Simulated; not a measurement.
Wanted: the native input for a run.

- Task: relaxation of cell and atoms
- Functional: PBE
- Dispersion: D4
- Potentials or basis: built-in PAW
- Cutoff: 420 eV (not typed: the program's choice for these potentials)
- k mesh: 11 × 11 × 11
- Occupations: fermi-dirac, width 0.05 eV
- Spin: no spin polarisation

TaP:

```
Ta P
1.0
    -1.66250    1.66250    5.70070
     1.66250   -1.66250    5.70070
     1.66250    1.66250   -5.70070
Ta P
2 2
Direct
  0.74958 0.74958 0.00000
  0.49958 0.99958 0.50000
  0.16642 0.16642 0.00000
  0.91642 0.41642 0.50000
```

The cell is a database's computed one.

One way to write it, as run:

input.yaml

```yaml
crystal:
  lattice:
    - [-1.6624996, 1.6624996, 5.70069652]
    - [1.6624996, -1.6624996, 5.70069652]
    - [1.6624996, 1.6624996, -5.70069652]
  atoms:
    - { symbol: Ta, position: [0.74958442, 0.74958442, 0.0] }
    - { symbol: Ta, position: [0.49958442, 0.99958442, 0.5] }
    - { symbol: P, position: [0.16641757, 0.16641757, 0.0] }
    - { symbol: P, position: [0.91641757, 0.41641757, 0.5] }
hamiltonian:
  xc: pbe
  pseudopotentials: { kind: paw }
  dispersion: d4
kpoints:
  mp_grid: { grid: [11, 11, 11] }
scf:
  occupations: { method: fermi_dirac, width: 0.05 }
output:
  forces: true
  stress: true
  write_density: true
  write_potential: true
  elf: true
  volumetric_format: npy
relax:
  f_tol: 0.01
  max_steps: 40
  cell: { stress_tol: 0.05 }
```

Potentials or basis: built-in PAW.

Command:

```console
$ dft run input.yaml --threads 2 --pin off --max-ram 5632MiB --backend cpu --events-out ev --progress --plain --runs-dir out
```

Results of the run:

The relaxed volume is 15.58 Å³/atom and the relaxed cell is a = 6.125 Å, b = 6.125 Å, c = 6.125 Å, α = 148.56°, β = 148.56°, γ = 45.06°. The space group after relaxing (to 0.05 Å) is I4_1md (No. 109). The energy gained by relaxing is 1.4 meV/atom, the ionic steps are 5 and the pressure after relaxing is 0.0 GPa. The largest force after relaxing is 0.004 eV/Å and the band gap on the k mesh is none (metal or under the smearing width).

Caveat: the plane-wave basis is chosen anew once the cell has moved, so the energies of steps on either side of that aren't comparable; pairwise dispersion overbinds metals, which lowers pressure and volume.

Run time: 31 s on 2 threads of Intel(R) Xeon(R) Platinum 8375C CPU @ 2.90GHz (Ice Lake), on a shared host, peak memory 0.58 GiB.
